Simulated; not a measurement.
The system is GaAs.

```
CELL_PARAMETERS angstrom
-2.47805 2.63170 1.48483
2.47805 -2.63170 1.48483
2.47805 2.63170 -1.48483
ATOMIC_POSITIONS crystal
As 0.95242 0.95242 0.00000
Ga 0.60206 0.10206 0.50000
```

Measurements of this composition are mostly on another form, of space group No. 216.

```yaml
Program: an electronic-structure code
Task: relaxation of cell and atoms
Functional: PBE
Dispersion: D4
Potentials_or_basis: built-in PAW
Cutoff: "420 eV (not typed: the program's choice for these potentials)"
k_mesh: 10 × 10 × 10
Occupations: fermi-dirac, width 0.05 eV
Spin: no spin polarisation
```

At the start: volume 19.37 Å³/atom.

Question: Where does the relaxation end?

Answer: It ends after 8 steps and the volume is 18.28 Å³/atom (-5.6 %); space group I-4m2 (No. 119, to 0.05 Å).

Step by step:
| step | energy change (eV) | largest force (eV/Å) | volume (Å³) |
| --- | --- | --- | --- |
| 1 | 0.0000 | 0.0167 | 38.73 |
| 2 | -0.0255 | 0.0304 | 35.86 |
| 3 | -0.0314 | 0.0496 | 36.55 |
| 4 | -0.0391 | 0.0599 | 36.95 |
| 5 | -0.0421 | 0.0370 | 36.73 |
| 6 | -0.0434 | 0.0016 | 36.56 |
| 7 | -0.0434 | 0.0003 | 36.56 |
| 8 | -0.0429 | 0.0002 | 36.56 |

Final structure:
```
As Ga
1.0
    -2.53662    2.53770    1.41970
     2.53662   -2.53770    1.41970
     2.53662    2.53770   -1.41970
As Ga
1 1
Direct
  0.90263 0.90263 0.00000
  0.65185 0.15185 0.50000
```

Caveat: the plane-wave basis is chosen anew once the cell has moved, so the energies of steps on either side of that aren't comparable; pairwise dispersion overbinds metals, which lowers pressure and volume.

Run time: the PBE+D4 cell relaxation behind this (2 atoms in its input) took 56 s (wall time) on 2 threads of Intel Xeon Platinum 8488C (Sapphire Rapids), with a peak memory of 0.5 GiB. The command was `dft run input.yaml --threads 2 --pin off --max-ram 5632MiB --backend cpu --events-out ev --progress --plain --runs-dir out`. The host was shared, so the time is rough. The program was a development build.
